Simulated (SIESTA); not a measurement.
## HgS under changes of volume

One of the cells (24.020 Å³/atom); the others are scaled copies at fixed shape and fractional positions:

```
Hg S
1.0
     4.17245    0.00000    0.00000
    -2.08623    3.61345    0.00000
     0.00000    0.00000    9.55889
Hg S
3 3
Direct
  0.28020 0.28020 0.00000
  0.00000 0.71980 0.33333
  0.71980 0.00000 0.66667
  0.51110 0.51110 0.50000
  0.00000 0.48890 0.83333
  0.48890 0.00000 0.16667
```

Measurements of this composition are mostly on another form, of space group No. 152.

```yaml
Program: SIESTA 5.4.2
Functional: PBE
Potentials_or_basis: PseudoDojo 0.4 standard (PBE files)
Basis: DZP (energy shift 0.003 Ry; two zetas on semicore shells)
Grid_cutoff: 800 Ry
Energy_shift: 0.003 Ry
k_mesh: 8 × 8 × 3
Occupations: fermi-dirac, width 0.05 eV
Spin: no spin polarisation
```

```tsv
volume (Å³/atom)	energy over the lowest point (meV/atom)	pressure (GPa)	gap on the mesh (eV)	largest force (eV/Å)
22.136	79.76	10.0	1.63	1.591
22.607	53.70	7.8	1.57	1.360
23.078	33.47	6.0	1.50	1.145
24.020	?	?	?	?
24.491	2.24	1.4	1.33	0.590
24.962	0.00	0.2	1.28	0.430
```

Q: What does the run at 24.020 Å³/atom give?

A: Energy over the lowest point 8.31 meV/atom; pressure 2.8 GPa; gap on the mesh 1.38 eV; largest force 0.762 eV/Å.

Worked out: A Birch-Murnaghan fit of order 3 (a polynomial in V^(-2/3)) to the other rows has its minimum at 25.03 Å³/atom, just outside them, with B0 = V·E''(V) = 61 GPa and B' = 4.7 at fixed shape and positions, which overstates the stiffness. It gives 8.26 meV/atom at 24.020 Å³/atom, against the run's 8.31, and -dE/dV = 2.7 GPa, against 2.8. A straight line through the other rows of the gap, of slope -2.93 eV per unit of ln V, gives 1.39 eV, against the run's 1.38.

Energies are extrapolated to zero smearing.

Caveats: short orbitals over semicore shells can move pressures by several GPa; the valence orbitals were made in a potential fitted to the semicore shell under them, which widens gaps by tenths of an eV or more; spin-orbit coupling is left out, which moves the levels of the heavy elements; an odd mesh through Γ misses points on the zone boundary, where band edges often lie; the basis of atomic orbitals isn't converged, which shifts pressures, moduli and gaps; forces of over 1 eV/Å show positions far from the minimum, so gaps and moduli don't describe the material at rest (some runs).

Cost: 6 timed runs behind this (PBE single point; inputs of 6 atoms) needed 32 to 37 s of wall time each (median 35 s), on one thread of AMD EPYC 9R45 (Zen 5). Launch command of the longest: `siesta < HgS.fdf > HgS.out 2>&1`. The hosts were shared, so the times are rough.
